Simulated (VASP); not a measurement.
# BiClO (P4/nmm) in VASP: a series of runs, part 2 of 2

VASP 6.6.1.

### Step 4. Single point, PBEsol (the perfect crystal in a cell of 24 atoms)

File INCAR:

```
SYSTEM = BiClO
ALGO = Fast
EDIFF = 1E-6
ENCUT = 520
GGA = PS
ISIF = 2
ISMEAR = 0
LASPH = .True.
LCHARG = .True.
LELF = .True.
LREAL = Auto
LVHAR = .True.
LWAVE = .False.
NBANDS = 130
NELM = 100
PREC = Accurate
SIGMA = 0.02
```

File KPOINTS:

```
k-points
0
Gamma
  2 2 2
  0 0 0
```

File POSCAR:

```
BiClO
1.0
   -7.7586590739      0.0000000000      0.0000000000
    0.0000000000      7.7586590739      0.0000000000
    3.8793295369     -3.8793295369     -7.3685082323
Bi Cl O
8 8 8
Direct
    0.0856207660      0.8356207660      0.1712415321
    0.0856207660      0.3356207660      0.1712415321
    0.5856207660      0.8356207660      0.1712415321
    0.5856207660      0.3356207660      0.1712415321
    0.1643792340      0.9143792340      0.8287584679
    0.1643792340      0.4143792340      0.8287584679
    0.6643792340      0.9143792340      0.8287584679
    0.6643792340      0.4143792340      0.8287584679
    0.9251667341      0.1751667341      0.3503334683
    0.9251667341      0.6751667341      0.3503334683
    0.4251667341      0.1751667341      0.3503334683
    0.4251667341      0.6751667341      0.3503334683
    0.8248332659      0.0748332659      0.6496665317
    0.8248332659      0.5748332659      0.6496665317
    0.3248332659      0.0748332659      0.6496665317
    0.3248332659      0.5748332659      0.6496665317
    0.0000000000      0.0000000000      0.0000000000
    0.0000000000      0.5000000000      0.0000000000
    0.5000000000      0.0000000000      0.0000000000
    0.5000000000      0.5000000000      0.0000000000
    0.7500000000      0.7500000000      0.0000000000
    0.7500000000      0.2500000000      0.0000000000
    0.2500000000      0.7500000000      0.0000000000
    0.2500000000      0.2500000000      0.0000000000
```

Potentials or basis: VASP PAW PBE potentials, release 64 (Bi_d, Cl, O).

Launch:

```bash
cat potpaw_PBE.64/Bi_d/POTCAR potpaw_PBE.64/Cl/POTCAR potpaw_PBE.64/O/POTCAR > POTCAR
mpirun -np 1 vasp_std > vasp.out
```

OUTCAR:

```text
SYSTEM = BiClO
   EDIFF = 1E-6
   ENCUT = 520
   GGA = PS
   ISIF = 2
   ISMEAR = 0
   LASPH = .True.
   LREAL = Auto
   NELM = 100
   PREC = Accurate

 ion  position               nearest neighbor table
   1  0.086  0.836  0.171-  18 2.31  21 2.31  17 2.31  23 2.31  10 3.04   9 3.04  12 3.04  11 3.04
                             8 3.73   7 3.73   6 3.73   5 3.73   2 3.88   3 3.88   2 3.88   3 3.88
   2  0.086  0.336  0.171-  17 2.31  22 2.31  18 2.31  24 2.31   9 3.04  10 3.04  11 3.04  12 3.04
                             7 3.73   5 3.73   8 3.73   6 3.73   1 3.88   4 3.88   1 3.88   4 3.88
   3  0.586  0.836  0.171-  20 2.31  23 2.31  21 2.31  19 2.31  12 3.04  11 3.04  10 3.04   9 3.04
[... 750 lines left out ...]
  external PRESSURE =       0.5888311 kB  Pullay stress =       0.0000000 kB

 VOLUME and BASIS-vectors are now :
 -----------------------------------------------------------------------------
  energy-cutoff  :      520.00
  volume of cell :      443.56
      direct lattice vectors                 reciprocal lattice vectors
    -7.758659074  0.000000000  0.000000000    -0.128888251  0.000000000 -0.067856340
     0.000000000  7.758659074  0.000000000     0.000000000  0.128888251 -0.067856340
     3.879329537 -3.879329537 -7.368508232     0.000000000  0.000000000 -0.135712680

 POSITION                                       TOTAL-FORCE (eV/Angst)
 -----------------------------------------------------------------------------------
      0.00000      5.81899     -1.26179        -0.000000      0.000000     -0.054773
      0.00000      1.93966     -1.26179        -0.000000      0.000000     -0.054773
     -3.87933      5.81899     -1.26179        -0.000000      0.000000     -0.054773
     -3.87933      1.93966     -1.26179        -0.000000      0.000000     -0.054773
      1.93966      3.87933     -6.10671         0.000000     -0.000000      0.054773
      1.93966      0.00000     -6.10671         0.000000     -0.000000      0.054773
[... 16 lines left out ...]
     -1.93966      5.81899      0.00000        -0.000000     -0.000000     -0.000000
     -1.93966      1.93966      0.00000         0.000000     -0.000000     -0.000000
 -----------------------------------------------------------------------------------
    total drift:                               -0.000000      0.000001     -0.000001

  FREE ENERGIE OF THE ION-ELECTRON SYSTEM (eV)
  ---------------------------------------------------
  free  energy   TOTEN  =      -123.4678174659 eV

  energy  without entropy=     -123.4678174659  energy(sigma->0) =     -123.46781747
```

OSZICAR:

```text
N       E                     dE             d eps       ncg     rms          rms(c)
DAV:   1     0.323838829578E+04    0.32384E+04   -0.10419E+05  1040   0.200E+03
DAV:   2     0.532065748537E+03   -0.27063E+04   -0.26420E+04  1088   0.568E+02
DAV:   3    -0.765208358608E+02   -0.60859E+03   -0.57340E+03  1200   0.261E+02
DAV:   4    -0.136580628437E+03   -0.60060E+02   -0.58990E+02  1256   0.762E+01
DAV:   5    -0.139194806928E+03   -0.26142E+01   -0.25945E+01  1360   0.158E+01    0.236E+01
RMM:   6    -0.123589804353E+03    0.15605E+02   -0.68692E+01  1374   0.191E+01    0.103E+01
RMM:   7    -0.123458256444E+03    0.13155E+00   -0.10042E+01  1449   0.923E+00    0.606E+00
RMM:   8    -0.123429528402E+03    0.28728E-01   -0.22051E+00  1469   0.359E+00    0.181E+00
RMM:   9    -0.123466982256E+03   -0.37454E-01   -0.68228E-01  1535   0.215E+00    0.678E-01
RMM:  10    -0.123464859789E+03    0.21225E-02   -0.99356E-02  1464   0.957E-01    0.216E-01
RMM:  11    -0.123467386396E+03   -0.25266E-02   -0.24903E-02  1726   0.398E-01    0.115E-01
RMM:  12    -0.123467815457E+03   -0.42906E-03   -0.54111E-03  1610   0.184E-01    0.664E-02
RMM:  13    -0.123467781756E+03    0.33701E-04   -0.12282E-03  1637   0.908E-02    0.109E-02
RMM:  14    -0.123467813326E+03   -0.31570E-04   -0.31524E-04  1731   0.381E-02    0.990E-03
RMM:  15    -0.123467815719E+03   -0.23923E-05   -0.47405E-05  1488   0.150E-02    0.555E-03
RMM:  16    -0.123467817307E+03   -0.15881E-05   -0.13154E-05  1221   0.891E-03    0.183E-03
RMM:  17    -0.123467817466E+03   -0.15917E-06   -0.28964E-06   862   0.439E-03
   1 F= -.12346782E+03 E0= -.12346782E+03  d E =-.287234E-21
```

stdout:

```text
POSCAR found type information on POSCAR BiClO
 POSCAR found :  3 types and      24 ions
 scaLAPACK will be used
 -----------------------------------------------------------------------------
|                                                                             |
|                                                                             |
|     You enforced a specific xc type in the INCAR file but a different       |
|     I HOPE YOU KNOW WHAT YOU ARE DOING!                                     |
|                                                                             |
 -----------------------------------------------------------------------------

 LDA part: xc-table for (Slater+PW92), standard interpolation
 POSCAR, INCAR and KPOINTS ok, starting setup
 FFT: planning ... GRIDC
 FFT: planning ... GRID_SOFT
 FFT: planning ... GRID
 WAVECAR not read
 entering main loop
```

Wall time 3.9 min (1 thread of Intel Xeon 6975P-C (Granite Rapids), shared host); peak memory 0.61 GiB.

Results:

```yaml
Free_energy: -123.4678 eV
Pressure: 0.1 GPa
Largest_force: 0.055 eV/Å
Band_gap_on_the_k_mesh: 2.59 eV
```

Forces in eV/Å, atoms in the order of the input:
```
Bi   0.000  0.000 -0.055
Bi   0.000  0.000 -0.055
Bi   0.000  0.000 -0.055
Bi   0.000  0.000 -0.055
Bi   0.000  0.000  0.055
Bi   0.000  0.000  0.055
Bi   0.000  0.000  0.055
Bi   0.000  0.000  0.055
Cl   0.000  0.000 -0.004
Cl   0.000  0.000 -0.004
Cl   0.000  0.000 -0.004
Cl   0.000  0.000 -0.004
Cl   0.000  0.000  0.004
Cl   0.000  0.000  0.004
Cl   0.000  0.000  0.004
Cl   0.000  0.000  0.004
O    0.000  0.000  0.000
O    0.000  0.000  0.000
O    0.000  0.000  0.000
O    0.000  0.000  0.000
O    0.000  0.000  0.000
O    0.000  0.000  0.000
O    0.000  0.000  0.000
O    0.000  0.000  0.000
```

Caveat: the k mesh is coarse (spacing up to 0.46 Å⁻¹), so the values aren't converged; the PAW data sets were made with another functional, which shifts forces and pressure a little; spin-orbit coupling is left out, which as a rule narrows the gap of such compounds by several tenths of an eV. A k mesh can miss the band edges.

### Step 5. The runs side by side

```tsv
task	cell	k mesh	cutoff (eV)	mesh quality	gap on the mesh (eV)	pressure (GPa)	largest force (eV/Å)
single point	P4/nmm, 18.48 Å³/atom	6 × 6 × 4	520	not flagged	2.57	0.1	0.05
relaxation of cell and atoms	relaxed	6 × 6 × 4	600	not flagged	2.57	0.0	-
single point	the perfect crystal in a cell of 24 atoms	2 × 2 × 2	520	coarse	2.59	0.1	0.05
```

Alike in all rows: level PBEsol; potentials or basis VASP PAW PBE potentials, release 64 (Bi_d, Cl, O); no spin polarisation; smearing gaussian 0.02 eV.

Caveats: some runs use coarse meshes; the PAW data sets were made with another functional, which shifts forces and pressure a little; spin-orbit coupling is left out, which as a rule narrows the gap of such compounds by several tenths of an eV.

Total energies depend on the potentials used, so only differences within one code and one set of settings carry meaning.
